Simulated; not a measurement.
# ZnCdSe2: a first look

Aim: a quick single point of ZnCdSe2 as listed.

Method: DFT PBEsol, scalar-relativistic, plane waves, PAW.

1 further run of the same task is left out (set aside as unsound or not needed).

## (1) The starting structure

Symmetry: R3m, No. 160, trigonal system. The conventional cell has a = 4.225 Å, b = 4.225 Å, c = 20.751 Å, α = 90.00°, β = 90.00°, γ = 120.00°. Zn (site symmetry 3m) has 4 Se at 2.47 to 2.55 Å as nearest neighbours. Cd (site symmetry 3m) is surrounded by 4 Se at 2.64 to 2.69 Å. Se (site symmetry 3m) has 3 Zn at 2.55 Å and 1 Cd at 2.69 Å as nearest neighbours. Se (site symmetry 3m) is surrounded by 1 Zn at 2.47 Å and 3 Cd at 2.64 Å.

Coordinates:

```
CELL_PARAMETERS angstrom
2.11248 1.21964 6.91684
-2.11248 1.21964 6.91684
0.00000 -2.43928 6.91684
ATOMIC_POSITIONS crystal
Zn 0.49980 0.49980 0.49980
Cd 0.00083 0.00083 0.00083
Se 0.13035 0.13035 0.13035
Se 0.61902 0.61902 0.61902
```

The structure comes from the Materials Project (structure only).

## (2) Quick check of gap, pressure and forces

input.yaml

```yaml
crystal:
  lattice:
    - [2.1124767937, 1.2196390455, 6.9168359716]
    - [-2.1124767937, 1.2196390455, 6.9168359716]
    - [0.0, -2.439278091, 6.9168359716]
  atoms:
    - { symbol: Zn, position: [0.499804, 0.499804, 0.499804] }
    - { symbol: Cd, position: [0.000828, 0.000828, 0.000828] }
    - { symbol: Se, position: [0.130346, 0.130346, 0.130346] }
    - { symbol: Se, position: [0.619022, 0.619022, 0.619022] }
basis:
  ecutwfc: 420
kpoints:
  mp_grid: { grid: [6, 6, 6] }
hamiltonian:
  xc: pbesol
scf:
  occupations: { method: gaussian, width: 0.1 }
output:
  forces: true
  stress: true
  eigenvalues: true
```

The run is started by

```bash
> dft run input.yaml --threads 1 --pin off --max-ram 1228MiB --backend cpu --events-out ev --progress --plain --runs-dir out
```

The program printed, shortened:

```text
Warning: RAYON_NUM_THREADS=1 ignored (pool sized by the plan → 1); use --threads N
[...]
Pseudopotentials: kind: paw
Pseudopotential: Zn, paw, valence charge 12, recommended cutoff 420 eV (normal), Zn.paw
Pseudopotential: Cd, paw, valence charge 20, recommended cutoff 420 eV (normal), Cd.paw
Pseudopotential: Se, paw, valence charge 16, recommended cutoff 420 eV (normal), Se.paw
Functional definition: PBEsol
[...]
Crystal: 4 atoms, lattice volume = 106.926 Å³
Basis set: ecut = 420 eV, 2105 PW (Γ), FFT grids on a1−a3, a2−a3, a3, exchange–correlation on 60×60×100 points (8 copies of the dense FFT grid, shifted against one another)
Bands: 39, of which v1, the nominal top of the filled ones, is band 32 counted from 1 (31 counted from 0)
Symmetry: 6 space group operations
Space group: R3m (ITA 160), of the structure as read, at distance tolerance 4.7e-5 Å
k-points: 32 of 216 (time reversal used)
[...]
SCF iter   1: F=—  HF=-22315.703115 eV  |F-HF|=—  |Δ(HF+E_count)|=         —  Δρ=3.87e-3  dr2=1.93e-2  ethr=1.77e-3  ⟨swp⟩=6.2  Hψ=4613  notcnv=0  defer=3
[...]
SCF iter   8: F=-22315.697909 eV  HF=-22315.697909 eV  |F-HF|=3.68e-8  |Δ(HF+E_count)|=   2.45e-7  Δρ=4.29e-6  dr2=1.91e-8  ethr=1.56e-10  ⟨swp⟩=6.9  Hψ=5374  notcnv=0
[...]
SCF converged after 8 iterations
Free energy (F): -22315.697909 eV
[...]
E sigma→0 (E₀):  -22315.697908 eV
Entropy (-TS):   -0.000001 eV (-0.000 meV/atom)
Fermi energy:    6.675137 eV
[...]
--- Forces (eV/Å), atoms counted from 1 ---
  atom   1  Zn     0.00000000     0.00000000    -0.00004609
  atom   2  Cd     0.00000000     0.00000000     0.04799308
  atom   3  Se    -0.00000000    -0.00000000    -0.05595101
  atom   4  Se    -0.00000000    -0.00000000     0.00800417
[...]
--- Stress (GPa, compression-positive) ---
       -3.013075      -0.000000       0.000000
       -0.000000      -3.013075      -0.000000
        0.000000      -0.000000      -2.987921
  P = ⅓ Tr σ = -3.0047 GPa (-30.047 kbar)
--- Band table (eV; the first three rows and the last of 32) ---
[...]
```

It took 13 s on 1 thread of an Arm CPU, shared host; peak memory 0.4 GiB.

## (3) A reference point on a finer mesh

Edit input.yaml of step 2 so:

```diff
@@ -13,3 +13,3 @@
 kpoints:
-  mp_grid: { grid: [6, 6, 6] }
+  mp_grid: { grid: [12, 12, 12] }
 hamiltonian:
@@ -17,3 +17,3 @@
 scf:
-  occupations: { method: gaussian, width: 0.1 }
+  occupations: { method: gaussian, width: 0.05 }
 output:
```

The run is started by

```bash
> dft run input.yaml --threads 1 --pin off --max-ram 1228MiB --backend cpu --events-out ev --progress --plain --runs-dir out
```

The program printed:

```text
Warning: RAYON_NUM_THREADS=1 ignored (pool sized by the plan → 1); use --threads N
basis.fft_grid_basis auto: the FFT boxes are laid along the combinations [[1, 0, -1], [0, 1, -1], [0, 0, 1]] of the cell's own vectors, 4.225, 4.225 and 7.334 Å long. The dense box has 30×30×50 points. Along the cell's own vectors, as sized, it would have 50×50×50, 2.78 times as many. Of the 6 symmetry operations that the crystal satisfies within crystal.symmetry.tolerance (time reversal apart; of a slab, those that keep its plane) the dense box along the cell's own vectors carries 6, and the one as laid loses 4 of those. basis.fft_grid_basis: typed keeps the cell's own vectors: state it where this run's energies or levels are differenced outside the engine with another run's, or held beside a run that keeps those vectors.
Engine: dft, aarch64-unknown-linux-gnu
[... 5 set-up lines as earlier in the session ...]
  exchange = pbesol_x
  correlation = pbesol_c
Crystal: 4 atoms, lattice volume = 106.926 Å³
Basis set: ecut = 420 eV, 2105 PW (Γ), FFT grids on a1−a3, a2−a3, a3, exchange–correlation on 60×60×100 points (8 copies of the dense FFT grid, shifted against one another)
Bands: 39, of which v1, the nominal top of the filled ones, is band 32 counted from 1 (31 counted from 0)
[... 2 set-up lines as earlier in the session ...]
k-points: 189 of 1728 (time reversal used)
Non-local potential: Zn, projectors of the file, l = 0: 2, l = 1: 2, l = 2: 3, l = 3: 1
Non-local potential: Cd, projectors of the file, l = 0: 3, l = 1: 2, l = 2: 2, l = 3: 1
Non-local potential: Se, projectors of the file, l = 0: 2, l = 1: 2, l = 2: 3, l = 3: 1
PAW form: soft (Blöchl's): semilocal exchange-correlation on the pseudo side does not see the compensation charge
PAW frozen core: Zn, regenerated for the run's functional, and the local potential with it (the file was generated under x = pbe(κ = 0.804, μ = 0.2195149727645171), c = pbe(β = 0.06672455060314922))
PAW frozen core: Cd, regenerated for the run's functional, and the local potential with it (the file was generated under x = pbe(κ = 0.804, μ = 0.2195149727645171), c = pbe(β = 0.06672455060314922))
PAW frozen core: Se, regenerated for the run's functional, and the local potential with it (the file was generated under x = pbe(κ = 0.804, μ = 0.2195149727645171), c = pbe(β = 0.06672455060314922))
PAW one-centre angular grid: Zn, 590 points (default); XC on 64 Gauss nodes
PAW one-centre angular grid: Cd, 590 points (default); XC on 64 Gauss nodes
PAW one-centre angular grid: Se, 590 points (default); XC on 64 Gauss nodes
Initial density: superposition of atomic densities (neutral atoms: chi_scale 0, normalization atom), corrected by the library's trained network
Initial wavefunctions: pseudopotential atomic-orbital guess
Functional: x = pbesol(κ = 0.804, μ = 0.12345679012345678), c = pbesol(β = 0.046)
SCF iter   1: F=—  HF=-22315.709110 eV  |F-HF|=—  |Δ(HF+E_count)|=         —  Δρ=3.95e-3  dr2=2.04e-2  ethr=1.77e-3  ⟨swp⟩=6.5  Hψ=28054  notcnv=0  defer=28
preconditioner: auto → Resta (q_TF=auto, 2.505 Å⁻¹)  ε∞=4.6  [insulator: Δε(μ)=0.470 eV  Ē_g=11.287 eV  σ=0.050 eV  W_gap=1.00  n_scr=28 (ndim 8)  ℏωp=21.5 eV  f_vac=0.177  D(μ)=0.00/eV (n_scr^D=0)  ε∞_Penn≈4.6]
SCF iter   2: F=—  HF=-22315.704078 eV  |F-HF|=—  |Δ(HF+E_count)|=   5.03e-3  Δρ=1.53e-3  dr2=4.30e-3  ethr=3.19e-5  ⟨swp⟩=2.1  Hψ=12736  notcnv=0  defer=317
SCF iter   3: F=—  HF=-22315.703508 eV  |F-HF|=—  |Δ(HF+E_count)|=   5.70e-4  Δρ=8.64e-4  dr2=8.52e-4  ethr=6.71e-6  ⟨swp⟩=2.0  Hψ=9210  notcnv=0  defer=164
automatic band count: iteration 3 solves 38 bands in place of 39: the levels show a gap, and the empty bands left out lie too high to hold charge; the band table lists the bands solved (type scf.n_extra_bands for more)
SCF iter   4: F=—  HF=-22315.703496 eV  |F-HF|=—  |Δ(HF+E_count)|=   1.16e-5  Δρ=3.96e-4  dr2=1.68e-4  ethr=1.33e-6  ⟨swp⟩=2.0  Hψ=9066  notcnv=0  defer=164
SCF iter   5: F=—  HF=-22315.703561 eV  |F-HF|=—  |Δ(HF+E_count)|=   6.48e-5  Δρ=1.58e-4  dr2=3.97e-5  ethr=2.63e-7  ⟨swp⟩=2.0  Hψ=9138  notcnv=0  defer=164
SCF iter   6: F=—  HF=-22315.703616 eV  |F-HF|=—  |Δ(HF+E_count)|=   5.46e-5  Δρ=4.50e-5  dr2=2.18e-6  ethr=6.20e-8  ⟨swp⟩=2.0  Hψ=9940  notcnv=0  defer=164
SCF iter   7: F=—  HF=-22315.703619 eV  |F-HF|=—  |Δ(HF+E_count)|=   3.53e-6  Δρ=1.78e-5  dr2=3.11e-7  ethr=3.40e-9  ⟨swp⟩=2.0  Hψ=12846  notcnv=0  defer=164
```

Wall time 65 s (1 thread of an Arm CPU, shared host).

It was stopped at the time limit.

## (4) Summary of results

| quantity | value |
| --- | --- |
| probe | converged |
| ref-b | timeout |
| probe: pressure, largest force, gap | -3.0 GPa, 0.06 eV/Å, 0.51 eV |

**Reading.** Only the probe's values stand, at the starting geometry and on a coarse mesh.

The gaps are Kohn-Sham values of a semilocal functional, not quasiparticle or optical gaps. Such gaps usually fall short of the measured ones.
